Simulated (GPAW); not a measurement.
# GeSe (Pnma) in GPAW: phonons with LDA

Aim: the phonons of GeSe with LDA.

All numbers are computed with GPAW 26.7.0; they aren't measurements. Logs are shortened: lines on timing, memory, paths and dates and some standing lists are left out, and cuts for length are marked. The log counts tension as positive stress, the text compression.

## Step 1: The structure

Symmetry: Pnma, No. 62, orthorhombic system. The conventional cell has a = 10.790 Å, b = 3.820 Å, c = 4.380 Å, α = 90.00°, β = 90.00°, γ = 90.00°. Se (site symmetry m) has 3 Ge at 2.54 to 2.58 Å as nearest neighbours. Ge (site symmetry m) has 3 Se at 2.54 to 2.58 Å as nearest neighbours.

## Step 2: Phonons, LDA

File run.py:

```python
import json
import numpy as np
from ase import Atoms
from ase.constraints import FixSymmetry
from ase.io import read, write
from ase.optimize import BFGS
from phonopy import Phonopy
from phonopy.structure.atoms import PhonopyAtoms
from gpaw import GPAW, PW

atoms = read('GeSe.cif')

calc = GPAW(mode=PW(600),
            xc='LDA',
            kpts={'size': (3, 7, 6), 'gamma': True},
            occupations={'name': 'fermi-dirac', 'width': 0.05},
            nbands=37,
            convergence={'density': 1e-06, 'eigenstates': 1e-09},
            maxiter=150,
            txt='gpaw.txt')
atoms.calc = calc
atoms.set_constraint(FixSymmetry(atoms))
BFGS(atoms, trajectory='relax.traj', logfile='-').run(fmax=0.005, steps=40)
atoms.set_constraint()
energy = atoms.get_potential_energy()
forces = atoms.get_forces()
stress = atoms.get_stress()
calc.write('gs.gpw')
write('result.traj', atoms)
print('Cell:', atoms.cell.cellpar().round(4))
print(atoms.get_scaled_positions().round(5))

def force_constants(scale):
    unit = PhonopyAtoms(symbols=atoms.get_chemical_symbols(), cell=atoms.cell[:] * scale**(1 / 3),
                        scaled_positions=atoms.get_scaled_positions())
    ph = Phonopy(unit, supercell_matrix=np.diag([1, 1, 1]), primitive_matrix=np.eye(3), symprec=1e-4)
    ph.generate_displacements(distance=0.03)
    forces = []
    for i, sc in enumerate(ph.supercells_with_displacements):
        a = Atoms(sc.symbols, cell=sc.cell, scaled_positions=sc.scaled_positions, pbc=True)
        c = GPAW(mode=PW(600),
                 xc='LDA',
                 kpts={'size': (3, 7, 6), 'gamma': True},
                 occupations={'name': 'fermi-dirac', 'width': 0.05},
                 nbands=37,
                 convergence={'density': 1e-06, 'eigenstates': 1e-09},
                 maxiter=150,
                 txt=f'disp-{scale:.3f}-{i:02d}.txt')
        a.calc = c
        f = a.get_forces()
        forces.append(f - f.mean(axis=0))
        print(f'displacement {i}: drift', f.mean(axis=0).round(5), flush=True)
    ph.forces = forces
    ph.produce_force_constants()
    ph.symmetrize_force_constants()
    return ph

qpoints = [[0.0, 0.0, 0.0]]
results = {}
for scale in [1.0]:
    ph = force_constants(scale)
    ph.run_qpoints(qpoints)
    nu = ph.qpoints.frequencies * 33.35641  # THz to cm^-1
    results[f'{scale:.3f}'] = nu.tolist()
    for qp, f in zip(qpoints, nu):
        print(scale, np.round(qp, 4), f.round(2))
json.dump(results, open('phonons.json', 'w'))
```

File GeSe.cif:

```cif
data_GeSe
_cell_length_a 10.79000000
_cell_length_b 3.82000000
_cell_length_c 4.38000000
_cell_angle_alpha 90.00000000
_cell_angle_beta 90.00000000
_cell_angle_gamma 90.00000000
_space_group_name_H-M_alt 'Pnma'
_space_group_name_Hall '-P 2ac 2n'
_space_group_IT_number 62
loop_
_space_group_symop_operation_xyz
'x,y,z'
'-x,-y,-z'
'-x+1/2,-y,z+1/2'
'x+1/2,y,-z+1/2'
'x+1/2,-y+1/2,-z+1/2'
'-x+1/2,y+1/2,z+1/2'
'-x,y+1/2,-z'
'x,-y+1/2,z'
loop_
_atom_site_label
_atom_site_type_symbol
_atom_site_symmetry_multiplicity
_atom_site_Wyckoff_symbol
_atom_site_fract_x
_atom_site_fract_y
_atom_site_fract_z
_atom_site_occupancy
Se1 Se 4 c 0.1480000000 0.2500000000 0.5030000000 1
Ge1 Ge 4 c 0.8790000000 0.2500000000 0.1060000000 1
```

Potentials or basis: the program's PAW data sets (release 1.2.1) made for this functional, pw.

Run with:

```sh
$ OMP_NUM_THREADS=1 python run.py
```

gpaw.txt:

```text
__  _  _
 | _ |_)|_||  |
 |__||  | ||/\| - 26.7.0

Input parameters:
  mode=PW(ecut=600.0),
  convergence={'density': 1e-06, 'eigenstates': 1e-09},
  kpts=MonkhorstPack(size=(3, 7, 6), gamma=True),
  maxiter=150,
  nbands=37,
  occupations=Occupations(name='fermi-dirac', width=0.05),
  xc=XC(name='LDA')

Diagonalizing LCAO Hamiltonian
Converting LCAO to pw mode
   .--------------------------.
  /|  Ge                      |
 * |               Se         |
 | |                      Se  |
 | | Se                       |
 | .--------Ge----------------.
 |/                      Ge  /
 *--------------------------*

Atoms  # Å, Bohr magnetons
|   | symbol |        x |        y |        z |    initial magnetic moments |
|---|--------|----------|----------|----------|-----------------------------|
| 0 |     Se | 1.596920 | 0.955000 | 2.203140 | ( 0.0000,  0.0000,  0.0000) |
| 1 |     Se | 9.193080 | 2.865000 | 2.176860 | ( 0.0000,  0.0000,  0.0000) |
| 2 |     Se | 3.798080 | 2.865000 | 0.013140 | ( 0.0000,  0.0000,  0.0000) |
| 3 |     Se | 6.991920 | 0.955000 | 4.366860 | ( 0.0000,  0.0000,  0.0000) |
| 4 |     Ge | 9.484410 | 0.955000 | 0.464280 | ( 0.0000,  0.0000,  0.0000) |
| 5 |     Ge | 1.305590 | 2.865000 | 3.915720 | ( 0.0000,  0.0000,  0.0000) |
| 6 |     Ge | 6.700590 | 2.865000 | 2.654280 | ( 0.0000,  0.0000,  0.0000) |
| 7 |     Ge | 4.089410 | 0.955000 | 1.725720 | ( 0.0000,  0.0000,  0.0000) |

Unit cell  # Å
| periodic |         x |        y |        z |   lengths |    angles |
|----------|-----------|----------|----------|-----------|-----------|
|      yes | 10.790000 | 0.000000 | 0.000000 | 10.790000 | 90.000000 |
|      yes |  0.000000 | 3.820000 | 0.000000 |  3.820000 | 90.000000 |
|      yes |  0.000000 | 0.000000 | 4.380000 |  4.380000 | 90.000000 |

Number of symmetries: 2
Symmetry operations  # r_c * U_cc + t_c -> r_c
|   | kind |            matrix            |
|---|------|------------------------------|
| 0 |  E   |  1, 0, 0,  0, 1, 0,  0, 0, 1 |
| 1 |  i   | -1, 0, 0,  0,-1, 0,  0, 0,-1 |

BZ-sampling:
  Number of BZ points: 126
  Number of IBZ points: 64

  Monkhorst-Pack size: [3, 7, 6]
  Monkhorst-Pack shift: [0.0, 0.0, 0.08333333333333333]

K-points  # in reciprocal-cell coordinates
|     |                                coordinates |     weight |
|-----|--------------------------------------------|------------|
|   0 | (  0.00000000,   0.00000000,   0.00000000) | 0.00793651 |
|   1 | (  0.00000000,   0.00000000,   0.16666667) | 0.01587302 |
|   2 | (  0.00000000,   0.00000000,   0.33333333) | 0.01587302 |
|   3 | (  0.00000000,   0.00000000,   0.50000000) | 0.00793651 |
|   4 | (  0.00000000,   0.14285714,  -0.33333333) | 0.01587302 |
|   5 | (  0.00000000,   0.14285714,  -0.16666667) | 0.01587302 |
|   6 | (  0.00000000,   0.14285714,   0.00000000) | 0.01587302 |
|   7 | (  0.00000000,   0.14285714,   0.16666667) | 0.01587302 |
|   8 | (  0.00000000,   0.14285714,   0.33333333) | 0.01587302 |
|   9 | (  0.00000000,   0.14285714,   0.50000000) | 0.01587302 |
| ... |                                            |            |
|  63 | (  0.33333333,   0.42857143,   0.50000000) | 0.01587302 |

Plane wave coefficients: 6065
Cutoff: 600.0 eV

Spin-components: 1 (collinear spins)
Bands:           37
Projectors:      40
Spin-degeneracy: 2
Datatype:        complex128

Parallelization:
  kpt:    1
  domain: 1
  band:   1

Density:
  Valence electrons: 40.0
  Components: 1
  Grid points: [63 24 25]
  Charge: 0.0  # |e|

Potential:
  Grid points: [63 24 25]

species:
  Se:
    name:    Selenium
    Z:       34.0
    valence: 6
    core:    28
    charge:  0.0  # [|e|]
    compensation charges:
      type: gauss
      rc: 0.27  # [Å]
      lmax: 2
    cutoffs:
      filter: 1.77  # [Å]
      core: 2.67  # [Å]
    projectors
    | kind |    occ | energy [eV] | rcut [Å] |
    |------|--------|-------------|----------|
    |   4s |  2.000 |     -17.472 |    0.847 |
    |   4p |  4.000 |      -6.656 |    1.005 |
    |    s |        |       9.739 |    0.847 |
    |    p |        |      20.555 |    1.005 |
    |    d |        |       0.000 |    0.847 |

    Using partial waves for Se as LCAO basis

  Ge:
    name:    Germanium
    Z:       32.0
    valence: 4
    core:    28
    charge:  0.0  # [|e|]
    compensation charges:
      type: gauss
      rc: 0.32  # [Å]
      lmax: 2
    cutoffs:
      filter: 1.77  # [Å]
      core: 3.42  # [Å]
    projectors
    | kind |    occ | energy [eV] | rcut [Å] |
    |------|--------|-------------|----------|
    |   4s |  2.000 |     -11.940 |    1.005 |
    |   4p |  2.000 |      -4.047 |    1.005 |
    |    s |        |      15.272 |    1.005 |
    |    p |        |      23.164 |    1.005 |
    |    d |        |       0.000 |    1.005 |

    Using partial waves for Ge as LCAO basis

Reference energy: -492139.965419  # eV

eigensolver:
  PPCG
  Converge bands: occupied
  niter=2

density mixing:
  MSR1-Mixer
  Pratt-step length: 0.05
  Maximum mixing coefficient: 0.75
  Old densities: 10
  SVD Regularization: 0.005
  Good broyden scale: 1.0
  Trust region scale: 1.0
  Backstep threshold: 4.0
  History deletion threshold: 6.0
  Fourier metric: weight=20.0, sigma=0.015

occupation numbers:
  Fermi-Dirac:
    width: 0.0500  # eV

poisson solver:
  ecut: 4800.0  # eV

xc functional:
  name: None

convergence criteria:
- Maximum integral of absolute [dens]ity change: 1e-06 electrons / valence electron
- Maximum integral of absolute [eigenst]ate change: 1e-09 eV^2 / valence electron
- Maximum [total energy] change in last 3 cyles: 0.0005 eV / valence electron
maximum number of iterations: 150

SCF iterations
|iter     | |      energy | eigst |  dens |
|---------|-|-------------|-------|-------|
|iter:   1| |  -39.429163 | +0.03 |       |
|iter:   2| |  -39.465889 | -2.11 | -1.12 |
|iter:   3| |  -39.200469 | -2.56 | -1.16 |
|iter:   4| |  -39.166127 | -2.99 | -1.64 |
|iter:   5| |  -39.162864 | -3.84 | -2.14 |
|iter:   6| |  -39.160248c| -4.54 | -2.45 |
|iter:   7| |  -39.159688c| -5.30 | -2.73 |
|iter:   8| |  -39.159686c| -6.34 | -3.40 |
|iter:   9| |  -39.159686c| -7.53 | -3.99 |
|iter:  10| |  -39.159686c| -8.35 | -4.63 |
|iter:  11| |  -39.159686c| -9.35c| -5.34 |
|iter:  12| |  -39.159686c| -9.58c| -5.73 |
|iter:  13| |  -39.159686c|-10.11c| -6.34c|

Converged in 13 steps
Energy contributions relative to reference atoms: (reference = -492139.965419)

Energy contributions:
  Kinetic:          59.175833
  Coulomb:         -58.451160
  Zero:              0.011812
  External:          0.000000
  Xc:              -39.896136
  Entropy:          -0.000071
  Spinorbit:         0.000000
  ----------------------------
  Free energy:     -39.159721
  Extrapolated:    -39.159686

dipole moment: (0.001517, 0.000537, 0.000616)  # |e|*Ang

Fermi level: 6.114
Eigenvalues  # (at kpt = [0.000, 0.000, 0.000])
| band index |      eig [eV] | occ [0-2] |
|------------|---------------|-----------|
|          0 |        -8.857 |     2.000 |
|        ... |               |           |
|         12 |         2.403 |     2.000 |
|         13 |         2.867 |     2.000 |
|         14 |         3.772 |     2.000 |
|         15 |         3.951 |     2.000 |
|         16 |         4.493 |     2.000 |
|         17 |         4.704 |     2.000 |
[... 8 lines left out ...]
|         26 |         9.247 |     0.000 |
|         27 |        10.026 |     0.000 |
|        ... |               |           |
|         36 |        13.487 |     0.000 |
[... 763 lines left out ...]
Gap: 0.555 eV
Transition (v -> c):
  (s=0, k=2, n=19, [0.00, 0.00, 0.33]) -> (s=0, k=0, n=20, [0.00, 0.00, 0.00])
Direct/indirect transitions are different
Direct gap: 0.760 eV
Transition at: (s=0, k=0, n=19, [0.00, 0.00, 0.00])

Forces  # eV/Ang
|        x |        y |        z |
|----------|----------|----------|
|  0.02784 |  0.00000 |  0.00099 |  # Se   0
| -0.02784 | -0.00000 | -0.00099 |  # Se   1
| -0.02784 |  0.00000 |  0.00099 |  # Se   2
|  0.02784 | -0.00000 | -0.00099 |  # Se   3
| -0.01402 |  0.00000 |  0.02163 |  # Ge   4
|  0.01402 | -0.00000 | -0.02163 |  # Ge   5
|  0.01402 | -0.00000 |  0.02163 |  # Ge   6
| -0.01402 |  0.00000 | -0.02163 |  # Ge   7

   .--------------------------.
  /|  Ge    Se                |
 * |               Ge         |
 | |                      Se  |
 | | Se                       |
 | .--------Ge----------------.
 |/                Se    Ge  /
 *--------------------------*

Atoms  # Å, Bohr magnetons
|   | symbol |        x |        y |         z |    initial magnetic moments |
|---|-
[... cut ...]
  Zero:              0.011765
  External:          0.000000
  Xc:              -39.836591
  Entropy:          -0.000089
  Spinorbit:         0.000000
  ----------------------------
  Free energy:     -39.170741
  Extrapolated:    -39.170697

dipole moment: (0.001519, 0.000538, 0.000617)  # |e|*Ang

Fermi level: 6.156
Eigenvalues  # (at kpt = [0.000, 0.000, 0.000])
| band index |      eig [eV] | occ [0-2] |
|------------|---------------|-----------|
|          0 |        -8.844 |     2.000 |
|        ... |               |           |
|         12 |         2.390 |     2.000 |
|         13 |         2.889 |     2.000 |
|         14 |         3.665 |     2.000 |
|         15 |         3.895 |     2.000 |
|         16 |         4.423 |     2.000 |
|         17 |         4.743 |     2.000 |
[... 8 lines left out ...]
|         26 |         9.378 |     0.000 |
|         27 |        10.081 |     0.000 |
|        ... |               |           |
|         36 |        13.537 |     0.000 |

Gap: 0.571 eV
Transition (v -> c):
  (s=0, k=2, n=19, [0.00, 0.00, 0.33]) -> (s=0, k=0, n=20, [0.00, 0.00, 0.00])
Direct/indirect transitions are different
Direct gap: 0.797 eV
Transition at: (s=0, k=0, n=19, [0.00, 0.00, 0.00])

Forces  # eV/Ang
|        x |        y |        z |
|----------|----------|----------|
|  0.01056 |  0.00000 | -0.01631 |  # Se   0
| -0.01056 | -0.00000 |  0.01631 |  # Se   1
| -0.01055 | -0.00000 | -0.01631 |  # Se   2
|  0.01055 |  0.00000 |  0.01631 |  # Se   3
|  0.01383 |  0.00000 | -0.00536 |  # Ge   4
| -0.01383 | -0.00000 |  0.00536 |  # Ge   5
| -0.01383 | -0.00000 | -0.00536 |  # Ge   6
|  0.01383 |  0.00000 |  0.00536 |  # Ge   7
[... 393 lines left out ...]
| band index |      eig [eV] | occ [0-2] |
|------------|---------------|-----------|
|          0 |        -8.837 |     2.000 |
|        ... |               |           |
|         12 |         2.395 |     2.000 |
|         13 |         2.898 |     2.000 |
|         14 |         3.665 |     2.000 |
|         15 |         3.886 |     2.000 |
|         16 |         4.428 |     2.000 |
|         17 |         4.753 |     2.000 |
[... 8 lines left out ...]
|         26 |         9.380 |     0.000 |
|         27 |        10.077 |     0.000 |
|        ... |               |           |
|         36 |        13.538 |     0.000 |

Gap: 0.564 eV
Transition (v -> c):
  (s=0, k=2, n=19, [0.00, 0.00, 0.33]) -> (s=0, k=0, n=20, [0.00, 0.00, 0.00])
Direct/indirect transitions are different
Direct gap: 0.812 eV
Transition at: (s=0, k=0, n=19, [0.00, 0.00, 0.00])

Forces  # eV/Ang
|        x |        y |        z |
|----------|----------|----------|
|  0.00449 | -0.00000 | -0.00160 |  # Se   0
| -0.00449 |  0.00000 |  0.00160 |  # Se   1
| -0.00450 |  0.00000 | -0.00158 |  # Se   2
|  0.00450 | -0.00000 |  0.00158 |  # Se   3
| -0.00253 |  0.00000 | -0.00186 |  # Ge   4
|  0.00253 | -0.00000 |  0.00186 |  # Ge   5
|  0.00253 |  0.00000 | -0.00186 |  # Ge   6
| -0.00253 | -0.00000 |  0.00186 |  # Ge   7

Stress tensor  # eV/Ang^3
|         x |        y |         z |
|-----------|----------|-----------|
|  0.011247 | 0.000000 | -0.000000 |
|  0.000000 | 0.010026 |  0.000000 |
| -0.000000 | 0.000000 |  0.012878 |

# Writing to gs.gpw (mode='')
```

Run time: 67 min. Hardware: 1 thread of Intel Xeon 6975P-C (Granite Rapids), shared host; peak memory 1.7 GiB.

What came out:

```
Free energy                                             : -39.1714 eV
Pressure after relaxing                                 : -1.8 GPa
Largest force after relaxing                            : 0.005 eV/Å
Band gap on the k mesh                                  : 0.56 eV, indirect (least direct gap 0.81 eV)
Highest phonon frequency at Γ, LO-TO splitting left out : 219 cm⁻¹
```

Forces in eV/Å, atoms in the order of the input:
```
Se   0.004  0.000 -0.002
Se  -0.004  0.000  0.002
Se  -0.005  0.000 -0.002
Se   0.005  0.000  0.002
Ge  -0.003  0.000 -0.002
Ge   0.003  0.000  0.002
Ge   0.003  0.000 -0.002
Ge  -0.003  0.000  0.002
```

Final structure:
```yaml
crystal:
  lattice:
    - [10.79000, 0.00000, 0.00000]
    - [0.00000, 3.82000, 0.00000]
    - [0.00000, 0.00000, 4.38000]
  atoms:
    - { symbol: Se, position: [0.14539, 0.25000, 0.49422] }
    - { symbol: Se, position: [0.85461, 0.75000, 0.50578] }
    - { symbol: Se, position: [0.35461, 0.75000, 0.99422] }
    - { symbol: Se, position: [0.64539, 0.25000, 0.00578] }
    - { symbol: Ge, position: [0.87899, 0.25000, 0.11773] }
    - { symbol: Ge, position: [0.12101, 0.75000, 0.88227] }
    - { symbol: Ge, position: [0.62101, 0.75000, 0.61773] }
    - { symbol: Ge, position: [0.37899, 0.25000, 0.38227] }
```

Levels at points of the mesh, in eV from the valence-band top:
```csv
k point,band 16,band 17,band 18,band 19,band 20,band 21,band 22,band 23,band 24,band 25
"(0.00, 0.00, 0.00)",-1.99,-1.45,-1.13,-0.95,-0.25,0.56,2.56,2.57,2.57,2.92
"(0.00, 0.00, 0.50)",-1.41,-1.07,-1.07,-0.43,-0.43,1.12,1.12,1.91,1.91,2.02
```

Phonon frequencies in cm⁻¹ (negative: imaginary):
| q point | frequencies |
| --- | --- |
| (0.000, 0.000, 0.000) | 0 0 0 31 36 58 70 71 72 76 79 97 151 153 160 164 170 172 174 184 190 193 198 219 |

Caveat: the LO-TO splitting is left out; an odd mesh through Γ misses points on the zone boundary, where band edges often lie.
